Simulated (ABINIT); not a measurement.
The system is TiNi.

```
Ni Ti
1.0
     2.98807    0.00000    0.00000
     0.00000    2.98807    0.00000
     0.00000    0.00000    2.98807
Ni Ti
1 1
Direct
  0.00000 0.00000 0.00000
  0.50000 0.50000 0.50000
```

The cell comes from a database or a generator and needn't be the stable form of this composition.

Base run:

```yaml
Program: ABINIT 10.8.3 (patched build)
Functional: PBE
Potentials_or_basis: JTH PAW PBE v2.0
Cutoff: 1116 eV
k_mesh: 7 × 7 × 7
Occupations: fermi-dirac, width 0.05 eV
Spin: collinear spin, ferromagnetic start
Starting_moments: "[1.0, 1.0] μB"
```

Its results: band gap on the k mesh none (metal or under the smearing width); pressure 3.9 GPa; net moment 0.00 μB per cell.

Problem. After a change of settings the same cell gave: band gap on the k mesh none (metal or under the smearing width); pressure 3.1 GPa; net moment 0.00 μB per cell. Which change was it?
A. functional from PBE to PBEsol
B. functional from PBE to PBEsol; k mesh from 7 × 7 × 7 to 4 × 4 × 4
C. functional from PBE to PBEsol; k mesh from 7 × 7 × 7 to 5 × 5 × 5
D. k mesh from 7 × 7 × 7 to 4 × 4 × 4

Solution. D.

Caveats: some runs use coarse meshes; small starting moments can end in a higher magnetic state in this program.

Wall times with 2 atoms in the input: PBE single point (3 runs), 57 s to 2.2 min each; PBEsol single point (3 runs), 71 s to 2.5 min each. They ran on one thread of Intel Xeon Platinum 8488C (Sapphire Rapids). Launch command: `abinit run.abi > log 2>&1`. The times give a sense of scale, and aren't a controlled comparison. The hosts were shared with other jobs.
